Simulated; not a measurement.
**Cd: symmetry broken, then relaxed**

Theory: DFT PBE, scalar-relativistic, plane waves, PAW. Cutoff 420 eV, Γ-centred 12×10×8 k-points, Gaussian smearing of 0.15 eV. No spin polarisation. Energies are free energies at this smearing, counted from the undisturbed cell; pressure is positive in compression.

Reference structure (relaxed at this level; this form isn't the usual structure):

```
Cd
1.0
    -1.66239   -0.95978   -2.40880
    -1.66239    2.87934    0.00000
     3.32477    1.91956   -2.40880
Cd
2
Cartesian
  0.0000 1.9196 -2.4088
  0.0000 0.0000 0.0000
```

The atoms are displaced (Å, in the unstrained cell):

```csv
atom,ux,uy,uz
Cd1,-0.018,0.035,-0.038
Cd2,0.018,-0.035,0.038
```

The cell is strained by (-0.0266, 0.0278, 0.0085, -0.0211, 0.0225, -0.0494) (xx, yy, zz, yz, xz, xy; engineering shear). The atoms are then relaxed in that fixed cell.

Task: How much of the energy do the atoms recover?

Result: The disturbance cost 4.0 meV/atom, and 0.4 meV/atom remain in the strained cell. The final space group reads P-1 (tolerance 0.05 Å).

Final structure:

```
CELL_PARAMETERS angstrom
-1.62149 -0.92005 -2.43792
-1.68928 3.00058 -0.04901
3.16178 1.91622 -2.41221
ATOMIC_POSITIONS crystal
Cd 0.50043 0.50034 0.49997
Cd 0.99957 0.99966 0.00003
```

The relaxation, step by step (energy from the first step):

| step | ΔE (meV/atom) | largest force component (eV/Å) | pressure (GPa) |
| --- | --- | --- | --- |
| 1 | 0.0 | 0.127 | n/a |
| 2 | -3.0 | 0.035 | n/a |
| 3 | -3.7 | 0.002 | n/a |

Cost: 3 runs of about 2.9 core-minutes in all, on Arm Neoverse N1 (shared hosts).